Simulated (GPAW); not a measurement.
HfN:

```xyz
2
Lattice="0.0000 2.2560 2.2560 2.2560 0.0000 2.2560 2.2560 2.2560 0.0000" Properties=species:S:1:pos:R:3 pbc="T T T"
Hf    0.0000    0.0000    0.0000
N     2.2560    2.2560    2.2560
```

* Program: GPAW 26.7.0
* Task: relaxation of cell and atoms
* Functional: BLYP
* Potentials or basis: PAW data sets generated in the run's folder for this functional
* Cutoff: 800 eV
* Basis: pw
* k mesh: 10 × 10 × 10
* Occupations: fermi-dirac, width 0.05 eV
* Spin: no spin polarisation

At the start: pressure 13.8 GPa; volume 11.48 Å³/atom.

Where does the relaxation end?

Over 4 steps the energy falls by 26.7 meV/atom and the volume is 12.06 Å³/atom (+5.1 %); space group Fm-3m (No. 225, to 0.05 Å).

Step by step:
```tsv
step	energy change (eV)	largest force (eV/Å)	pressure (GPa)	volume (Å³)
1	0.0000	0.0000	13.84	22.96
2	-0.0344	0.0000	7.54	23.46
3	-0.0534	0.0000	0.41	24.09
4	-0.0535	0.0000	0.01	24.13
```

Final structure:
```xyz
2
Lattice="0.0000 2.2935 2.2935 2.2935 0.0000 2.2935 2.2935 2.2935 0.0000" Properties=species:S:1:pos:R:3 pbc="T T T"
Hf    0.0000    0.0000    0.0000
N     2.2935    2.2935    2.2935
```

Caveat: the real-space grid changes only in steps as the cell moves.

Run time: the BLYP cell relaxation behind this (2 atoms in its input) took 67 s of wall time on one thread of Arm Neoverse V2. The host was shared, so the time is rough.
